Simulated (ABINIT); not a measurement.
HfS2:

```
Hf S
1.0
     3.63966    0.00000    0.00000
    -1.81983    3.15204    0.00000
     0.00000    0.00000    6.05556
Hf S
1 2
Direct
  0.00000 0.00000 0.00000
  0.33333 0.66667 0.23605
  0.66667 0.33333 0.76395
```

The cell is a database's computed one.

Base run:

| Item | Value |
| --- | --- |
| Program | ABINIT 10.8.3 (patched build) |
| Functional | HSE06 |
| Potentials or basis | SPMS NC PBE v1.0 |
| Cutoff | 490 eV |
| k mesh | 6 × 6 × 4 |
| Occupations | fixed |
| Spin | no spin polarisation |

Its results: band gap on the k mesh 2.10 eV, indirect (least direct gap 2.94 eV); pressure 0.8 GPa; largest force 0.040 eV/Å.

The run is repeated on the same cell with these changes: functional from HSE06 to PBE. What comes out?

Band gap on the k mesh 1.24 eV, indirect (least direct gap 2.00 eV); pressure 1.6 GPa; largest force 0.192 eV/Å.

HSE06 gives the wider gap, since exact exchange removes part of the self-interaction.

Caveats: spin-orbit coupling is left out, which moves the levels of the heavy elements; this functional lacks dispersion, which binds the layers, so the pressure and a relaxed spacing across them are unreliable; Libxc's HSE differs a little from that of other programs (some runs); the potentials were made for another functional, which shifts forces and pressure (some runs).

A k mesh can miss the band edges.

Wall times with 3 atoms in the input: PBE single point, 4 s; HSE06 single point, 44 min. They ran on 8 MPI ranks of Arm Neoverse V1. Launch command: `mpirun --bind-to none -np 8 abinit run.abi > log 2>&1`. The times give a sense of scale, and aren't a controlled comparison. The hosts were shared with other jobs.
